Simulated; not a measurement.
Zn2SeS:

```xyz
4
Lattice="1.9537 1.1280 6.3837 -1.9537 1.1280 6.3837 0.0000 -2.2560 6.3837" Properties=species:S:1:pos:R:3 pbc="T T T"
Se    0.0000    0.0000   11.9603
Zn    0.0000    0.0000    9.5061
Zn    0.0000    0.0000    0.0717
S     0.0000    0.0000    2.4006
```

The cell comes from a database or a generator and needn't be the stable form of this composition.

```yaml
Program: an electronic-structure code
Task: single point
Functional: PBEsol
Potentials_or_basis: built-in PAW
Cutoff: "420 eV (not typed: the program's choice for these potentials)"
k_mesh: 8 × 8 × 8
Occupations: fermi-dirac, width 0.05 eV
Spin: no spin polarisation
```

On this cell: pressure -1.2 GPa; largest force 0.018 eV/Å; band gap on the k mesh 1.37 eV, direct.

The same run follows on a disturbed copy (atoms moved at random, drawn with an rms of 0.05 Å):

```
Se Zn S
1.0
     1.95375    1.12800    6.38365
    -1.95375    1.12800    6.38365
     0.00000   -2.25600    6.38365
Se Zn S
1 2 1
Direct
  0.63373 0.62312 0.62280
  0.49118 0.49425 0.49090
  0.00647 0.00250 0.00627
  0.11868 0.11489 0.13353
```

Problem. What changes?

Solution. The energy moves by +16.8 meV/atom; pressure -0.7 GPa; largest force 0.722 eV/Å; band gap on the k mesh 1.20 eV, direct.

Forces on the atoms (eV/Å):
```
Se  -0.091 -0.140 -0.629
Zn   0.083 -0.195  0.497
Zn   0.076  0.105 -0.549
S   -0.068  0.230  0.681
```

Stress tensor (GPa, compression positive):
```
-0.81 -0.24  0.15
-0.24 -0.97 -0.04
 0.15 -0.04 -0.37
```

Caveats: the PAW data sets come from PBE, with cores solved anew for the run's functional, which leaves a small shift of forces and pressure.

A k mesh can miss the band edges.

Cost: of two timed runs behind this (PBEsol single point; inputs of 4 atoms), the shorter needed 19 s of wall time and the longer 52 s, on one thread of Intel Xeon at 2.3 GHz. Launch command: `dft run input.yaml --threads 1 --pin off --max-ram 3584MiB --backend cpu --events-out ev --progress --plain --runs-dir out`. The hosts were shared, so the times are rough. The program was a development build.
